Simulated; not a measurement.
The system is MnPd.

```
CELL_PARAMETERS angstrom
2.87700 0.00000 0.00000
0.00000 2.87700 0.00000
0.00000 0.00000 3.58500
ATOMIC_POSITIONS crystal
Pd 0.50000 0.50000 0.50000
Mn 0.00000 0.00000 0.00000
```

- Program: an electronic-structure code
- Task: relaxation of cell and atoms
- Functional: HSE03
- Potentials or basis: built-in PAW
- Cutoff: 420 eV (not typed: the program's choice for these potentials)
- k mesh: 5 × 5 × 4
- Occupations: fermi-dirac, width 0.05 eV
- Spin: collinear spin, ferromagnetic start
- Starting moments: [0.0, 4.0] μB

At the start: volume 14.84 Å³/atom.

Where does the relaxation end?

It ends after 8 steps and the volume is 15.59 Å³/atom (+5.1 %); space group P4/mmm (No. 123, to 0.05 Å); moment 4.77 μB per cell.

The path:
```csv
step,energy change (eV),largest force (eV/Å),volume (Å³)
1,0.0000,0.0000,29.67
2,-0.0967,0.0000,31.57
3,-0.1039,0.0000,31.39
4,-0.1047,0.0000,31.23
5,-0.1048,0.0000,31.20
6,-0.1067,0.0000,31.20
7,-0.1067,0.0000,31.19
8,-0.1067,0.0000,31.19
```

Final structure:
```cif
data_structure
_symmetry_space_group_name_H-M 'P 1'
_symmetry_Int_Tables_number 1
_cell_length_a 3.0345
_cell_length_b 3.0345
_cell_length_c 3.3869
_cell_angle_alpha 90.000
_cell_angle_beta 90.000
_cell_angle_gamma 90.000
_cell_volume 31.19
loop_
_atom_site_label
_atom_site_type_symbol
_atom_site_fract_x
_atom_site_fract_y
_atom_site_fract_z
_atom_site_occupancy
Pd1 Pd 0.50000 0.50000 0.50000 1
Mn1 Mn 0.00000 0.00000 0.00000 1
```

Caveat: the k mesh is coarse (spacing up to 0.44 Å⁻¹), so the values aren't converged, least of all with exact exchange; the magnetic or orbital state may not be the lowest; the plane-wave basis is chosen anew once the cell has moved, so the energies of steps on either side of that aren't comparable; the PAW data sets come from PBE, with cores solved anew for the run's functional, which leaves a small shift of forces and pressure.

The HSE03 cell relaxation behind this (2 atoms in its input) took 75 s of wall time on 2 threads of AMD EPYC 9R45 (Zen 5), with a peak memory of 0.95 GiB. The command was `dft run input.yaml --threads 2 --pin off --max-ram 5632MiB --backend cpu --events-out ev --progress --plain --runs-dir out`. The host was shared, so the time is rough. The program was a development build.
